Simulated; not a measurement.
ZrCo$_{3}$B$_{2}$ (P6/mmm): electronic heat capacity and spin susceptibility from the density of states

Level of theory: DFT PBE, scalar-relativistic, plane waves, PAW.

Plane waves to 420 eV, a k mesh through Γ of 9×9×12 on the computed 6-atom cell and Gaussian smearing (0.10 eV); no spin polarisation.

Relaxed cell: P6/mmm, a = 4.849 Å, b = 4.849 Å, c = 3.049 Å, α = 90.00°, β = 90.00°, γ = 120.00°, 6 atoms in the primitive cell. Whether it is the stable form of this composition wasn't checked.

The density of states at the Fermi level is 3.747 states/eV in the cell of 6 atoms (1 formula unit; both spins, tetrahedra on a 14×14×18 mesh).

Task: What Sommerfeld coefficient and Pauli susceptibility does this give?

Result: Per formula unit N(E_F) = 3.747 states/eV. γ = (π²/3) k_B² N(E_F) N_A = 2.357 mJ/(mol K²) per state/eV, so γ = 8.8 mJ/(mol K²), a mole of formula units. χ_P = μ_B² N(E_F) N_A = 3.23×10⁻⁵ emu/mol per state/eV gives 12.1×10⁻⁵ emu/mol. This is the bare band result: a measured γ of the same phase is as a rule larger by a factor 1 + λ from phonons and spin fluctuations, the spin part of χ is larger by the Stoner factor, and a measured χ also holds orbital and core terms. N(E_F) at one energy is sensitive to the mesh where the density of states has sharp peaks.

A ferromagnetic start lost its moments in a first run, so spin was left out; other magnetic orders weren't tried.

Time and hardware: the PBE single point behind this (6 atoms in its input) took 98 s of wall time on one thread (processor not recorded). Launch command: `dft run input.yaml --threads 1 --pin off --max-ram 2560MiB --backend cpu --events-out ev --progress --plain --runs-dir out`. The program was a development build.
